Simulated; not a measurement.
# SiO$_{2}$ (P3_121), a film clamped to a substrate

Level of theory: DFT r2SCAN, scalar-relativistic, plane waves, PAW. Cutoff 500 eV, Γ-centred 6×6×4 k-points, Gaussian smearing of 0.05 eV. No spin polarisation. Energies are free energies at this smearing, counted from the undisturbed cell; pressure is positive in compression.

Reference structure (relaxed at this level):

```yaml
crystal:
  lattice:
    - [4.92497, 0.00000, 0.00000]
    - [-2.46248, 4.26515, 0.00000]
    - [0.00000, 0.00000, 5.41747]
  atoms:
    - { symbol: Si, position: [0.46935, 0.00000, 0.33333] }
    - { symbol: Si, position: [0.00000, 0.46935, 0.66667] }
    - { symbol: Si, position: [0.53065, 0.53065, 0.00000] }
    - { symbol: O, position: [0.41339, 0.26840, 0.21493] }
    - { symbol: O, position: [0.73160, 0.14499, 0.54827] }
    - { symbol: O, position: [0.85501, 0.58661, 0.88160] }
    - { symbol: O, position: [0.26840, 0.41339, 0.78507] }
    - { symbol: O, position: [0.14499, 0.73160, 0.45173] }
    - { symbol: O, position: [0.58661, 0.85501, 0.11840] }
```

The cell (9 atoms, V0 = 113.80 Å³) is strained by p along both x and y and by q along z, fractional coordinates fixed. τp = (1/V0) ∂E/∂p = (σxx + σyy)(1 + p)(1 + q) and τq = (1/V0) ∂E/∂q = σzz(1 + p)², with tension positive.

| p | q | ΔE (meV/atom) | τp (GPa) | τq (GPa) |
| --- | --- | --- | --- | --- |
| 0.000 | 0.000 | 0.00 | 0.08 | 0.00 |
| -0.025 | 0.000 | 23.03 | -24.07 | -8.24 |
| 0.025 | 0.000 | 21.01 | 20.66 | 7.03 |
| 0.000 | -0.025 | 7.76 | -7.93 | -7.97 |
| 0.000 | 0.025 | 7.29 | 7.31 | 7.28 |

Question: Get the second derivatives of the energy density.

Answer: Central differences give A = ∂τp/∂p = 895 GPa (C11 + C22 + 2 C12), C = ∂τq/∂q = 305 GPa (C33) and the cross term B = ∂τq/∂p = 305 GPa (C13 + C23); ∂τp/∂q = 305 GPa must equal B, and any difference shows higher-order terms. The ions are clamped.

Question: A film of this crystal grows with z along the normal on a substrate that imposes p. How does its thickness respond, and what does the misfit cost?

Answer: Count p and q from the stress-free cell. A free surface needs τq = 0, so q = −(B/C) p = -1.00 p. The energy density left is (A − B²/C) p²/2 = M p², with the biaxial modulus M = 294 GPa; a misfit of 1 % costs 2.32 meV/atom, against 3.53 meV/atom if the thickness were held.

Forces appear on the atoms along this scan, and letting them relax would lower the energy and soften the response.

Letting the thickness respond cuts the cost of a 1 % misfit from 3.53 to 2.32 meV/atom. The volume is not conserved, since thinning along one axis offsets only half of the expansion along two. Compression costs more than equal tension along both strain paths, as expected when short, strong Si–O bonds meet steepening repulsion.

The stiffness itself is far from that of real α-quartz, whose C33 is several times smaller than 305 GPa and whose C13 is small. Quartz is a framework of stiff corner-sharing tetrahedra joined by flexible Si–O–Si hinges, and it takes up strain mainly by tilting them. Scaling all positions with the cell blocks this motion and forces the strain into Si–O stretching and O–Si–O bending. The error therefore reaches the ratio B/C as well as the moduli: a real quartz film should thin much less than -1.00 p implies. The values describe the stiffness of the bonded network at frozen internal geometry, and support no prediction of film thickness or of the misfit energy of an actual epitaxial layer.

Cost: 25 of the runs behind this (r2SCAN single point; inputs of 9 atoms) took 7.5 to 13 s of wall time each (median 11 s), on 2 threads of Intel Xeon at 2.7 GHz or virtual AMD Turin (Zen 5). Launch command: `dft run input.yaml --threads 2 --pin off --max-ram 5120MiB --backend cpu --events-out ev --progress --plain --runs-dir out`. The hosts were shared, and the program was a development build.
